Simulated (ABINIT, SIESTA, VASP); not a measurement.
## One calculation of CrN2, 3 ways

```xyz
6
Lattice="3.9018 0.0000 0.0000 0.0000 4.8095 0.0000 0.0000 0.0000 2.7842" Properties=species:S:1:pos:R:3 pbc="T T T"
Cr   -0.0140    0.0414    0.0434
Cr    1.9391    2.4462    1.3664
N     3.3607    2.8404   -0.0157
N     0.4919    1.9934   -0.0220
N     1.4088    4.3884    1.3552
N     2.5024    0.4132    1.3474
```

The cell comes from a database or a generator and needn't be the stable form of this composition.

Atoms were shifted at random by some hundredths of an Å from the given cell, which wasn't relaxed again for these runs.

Alike in all runs: task single point; functional PBE; k mesh 7 × 6 × 10; occupations fermi-dirac, width 0.05 eV; collinear spin, ferromagnetic start; no spin-orbit coupling. Pressure is positive in compression and, in plane waves, holds the error of the finite cutoff.

```
                                                                                   program and potentials  plane-wave cutoff (eV)                                                 notes  pressure (GPa)  net moment per atom (μB)  largest force (eV/Å)
                                                                     VASP, PBE PAW files Cr_pv, N, 520 eV                     520             7.33 valence electrons an atom on average           -0.27                      0.70                 1.012
                                                                                 ABINIT, JTH PAW PBE v2.0                     707                8 valence electrons an atom on average           -0.60                      0.70                 1.084
SIESTA, files PseudoDojo sr-pbe-0.4.1-standard, DZP (energy shift 0.003 Ry; two zetas on semicore shells)                       -  atomic basis; 8 valence electrons an atom on average            2.65                      0.71                 1.312
```

Force on atom 6 (N), eV/Å:

```csv
program and potentials,x,y,z
"VASP, PBE PAW files Cr_pv, N, 520 eV",-0.966,0.206,0.221
"ABINIT, JTH PAW PBE v2.0",-1.054,0.133,0.216
"SIESTA, files PseudoDojo sr-pbe-0.4.1-standard, DZP (energy shift 0.003 Ry; two zetas on semicore shells)",-0.527,0.657,0.249
```

The pressure spans -0.60 (ABINIT, JTH PAW PBE v2.0) to 2.65 GPa (SIESTA, files PseudoDojo sr-pbe-0.4.1-standard, DZP (energy shift 0.003 Ry; two zetas on semicore shells)). The net moment per atom spans 0.70 (ABINIT, JTH PAW PBE v2.0) to 0.71 μB (SIESTA, files PseudoDojo sr-pbe-0.4.1-standard, DZP (energy shift 0.003 Ry; two zetas on semicore shells)). The state is the one that the start led to, which needn't be the lowest. Rows in atomic bases carry the error of their basis and grid, which can be large.

The functional is the same throughout but for its coding, so the spread measures potentials, basis and numerics; runs on potential files found faulty are left out.

Wall time of the runs with 6 atoms in the input: PBE single point in ABINIT, 8.9 min on 4 MPI ranks of Arm Neoverse V2. The hosts were shared, so the times are rough.
